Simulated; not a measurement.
GeS (Cmcm) from a database of computed structures, relaxed with r2SCAN+rVV10, was run in a plane-wave code under altered settings. All numbers are computed, without spin polarisation but where a row says otherwise.

```
CELL_PARAMETERS angstrom
1.92651 -5.42684 0.00000
1.92651 5.42684 0.00000
0.00000 0.00000 3.84258
ATOMIC_POSITIONS crystal
Ge 0.86453 0.13547 0.25000
Ge 0.13547 0.86453 0.75000
S 0.64752 0.35248 0.25000
S 0.35248 0.64752 0.75000
```

The base run's other keys:
```yaml
kpoints:
  mp_grid: { grid: [6, 6, 4] }
hamiltonian:
  xc: pbe
scf:
  occupations: { method: fixed }
  n_extra_bands: 5
```

It takes 6 iterations with 1601 plane waves at 420 eV and 39 k points, and leaves a mean stress of +2.14 GPa. The gap over this mesh is 0.656 eV. It ran on 4 threads of Arm Neoverse N1, with other jobs on the host.

Outcomes, with energy and stress as changes against the base:
```csv
setting,outcome,ΔF (meV/atom),Δ mean stress (GPa),gap on the mesh (eV),iterations,wall time
hamiltonian.xc: r2scan (cutoff then 500 eV),converged,–,-1.38,0.826,7,7 s
basis.xc_grid: 3,converged,0.0,0.00,0.656,6,3 s
scf.occupations: cold 0.2,converged,0.0,0.00,0.656,9,3.5 s
scf.occupations: fermi_dirac 0.2,converged,-1.6,-0.05,0.661,7,2.8 s
"kpoints.mp_grid.grid: [2, 2, 2]",converged,+244,+2.08,0.920,7,0.92 s
scf.occupations: gaussian 0.5,converged,-0.8,-0.05,0.660,7,2.6 s
scf.occupations: methfessel_paxton 0.05,converged,0.0,0.00,0.656,7,3 s
basis.ecutwfc: 350,"converged, warned",+4.7,+0.01,0.656,7,2.1 s
scf.mixing.ndim: 1,converged,0.0,0.00,0.656,16,3.9 s
"kpoints.mp_grid.shift: [0.5, 0.5, 0.5]",converged,+8.7,+0.15,0.807,7,2.1 s
basis.ecutwfc: 200,"converged, warned",+4360,-1.40,0.698,8,1.4 s
scf.convergence.dr2_threshold: 1.0,"converged, warned",0.0,0.0,0.656,6,3 s
```
A dash marks a value that wasn't obtained or can't be compared. Stress is positive in compression. The base took 2.7 s.

- hamiltonian.xc: r2scan. The cutoff follows the functional, from 420 to 500 eV. The mean stress moves by -1.38 GPa and the gap on the mesh by +0.170 eV (to 0.826). It's another functional on the same cell, so totals aren't comparable.
- kpoints.mp_grid.grid: [2, 2, 2]. The free energy moves by +244 meV an atom, the mean stress by +2.08 GPa (single components by up to 8.4) and the gap on the mesh by +0.264 eV (to 0.920). The gap changes mostly because other points are sampled; a mesh that misses a band edge overestimates it. The mesh is too coarse.
- basis.ecutwfc: 350. 1203 plane waves in place of 1601. The free energy moves by +4.7 meV an atom, the mean stress by +0.01 GPa and the gap on the mesh by 0.000 eV (to 0.656). The basis is too small: these are errors of the cutoff. Warned: cutoff below recommended.
- kpoints.mp_grid.shift: [0.5, 0.5, 0.5]. The free energy moves by +8.7 meV an atom, the mean stress by +0.15 GPa and the gap on the mesh by +0.150 eV (to 0.807). The gap changes mostly because other points are sampled; a mesh that misses a band edge overestimates it.
- basis.ecutwfc: 200. 509 plane waves in place of 1601. The free energy moves by +4360 meV an atom, the mean stress by -1.40 GPa and the gap on the mesh by +0.042 eV (to 0.698). The basis is too small: these are errors of the cutoff. Warned: cutoff below recommended.
- scf.convergence.dr2_threshold: 1.0. It converges in 6 iterations, as the base does. Even so loose a threshold leaves the results unchanged here, which can't be counted on. Warned: force scf threshold loose, stress scf threshold loose.

Within 1 meV an atom, 0.1 GPa and 0.005 eV of the base stay: basis.xc_grid: 3; scf.occupations: cold 0.2; scf.occupations: methfessel_paxton 0.05; scf.mixing.ndim: 1; scf.convergence.dr2_threshold: 1.0.

Spin-orbit coupling is left out.
